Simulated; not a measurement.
AlCo:

```
Co Al
1.0
     2.81940    0.00000    0.00000
     0.00000    2.81940    0.00000
     0.00000    0.00000    2.81940
Co Al
1 1
Direct
  0.50000 0.50000 0.50000
  0.00000 0.00000 0.00000
```

The cell is a database's computed one.

Base run:

```yaml
Program: an electronic-structure code
Functional: PBE
Potentials_or_basis: built-in PAW
Cutoff: "420 eV (not typed: the program's choice for these potentials)"
k_mesh: 8 × 8 × 8
Occupations: fermi-dirac, width 0.05 eV
Spin: collinear spin, ferromagnetic start
Starting_moments: "[3.0, 0.0] μB"
Fixed_moment: 3 μB
```

Its results: pressure 45.8 GPa; site moments Co +2.34; Al +0.20 μB.

Question: The run is repeated on the same cell with these changes: fixed moment from 3 μB to 1.5 μB; moments at the start from [3.0, 0.0] to [1.5, 0.0]. What comes out?

Answer: Pressure 18.6 GPa; site moments Co +1.38; Al +0.02 μB.

Caveats: the total moment is fixed, so each spin has its own Fermi level; the thresholds are loose for stress; the pressure on the cell as given is tens of GPa (some runs).

Of two timed runs behind this (PBE single point; inputs of 2 atoms), the shorter needed 1.1 s of wall time and the longer 1.5 s, on 2 threads of Arm Neoverse V1. The hosts were shared with other jobs. The program was a development build.
